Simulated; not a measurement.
Level of theory: DFT PBE, scalar-relativistic, plane waves, PAW. All cells share a 420 eV cutoff and Γ-centred k meshes spaced at most 0.3 Å⁻¹ (0.19 for metals, 2π included).

All energies are static (0 K, no zero-point motion). Only the structures computed here compete, so a lower one can exist. For metals, differences of a few meV/atom aren't resolved. No run is spin-polarised.

Task: Which is lower for YB2, the cubic Laves (C15) or the fluorite structure, and by how much?

Result: The cubic Laves (C15) structure, by 698 meV/atom. It takes 11.7 Å³/atom against 16.5.

Task: Which is lower for YB2, the AlB2 or the fluorite structure, and by how much?

Result: The AlB2 structure, by 1755 meV/atom. It takes 12.1 Å³/atom against 16.5.

Task: Which is lower for YB2, the cubic Laves (C15) or the AlB2 structure, and by how much?

Result: The AlB2 structure, by 1056 meV/atom. It takes 12.1 Å³/atom against 11.7.

Time and hardware: 7 of the runs behind this (PBE cell relaxation) needed 8.7 to 35 s of wall time each (median 13 s), on 1 to 2 threads of Intel Xeon 6975P-C (Granite Rapids) or Intel Xeon Platinum 8259CL (Skylake/Cascade Lake), where recorded. Some shared hosts; development build.
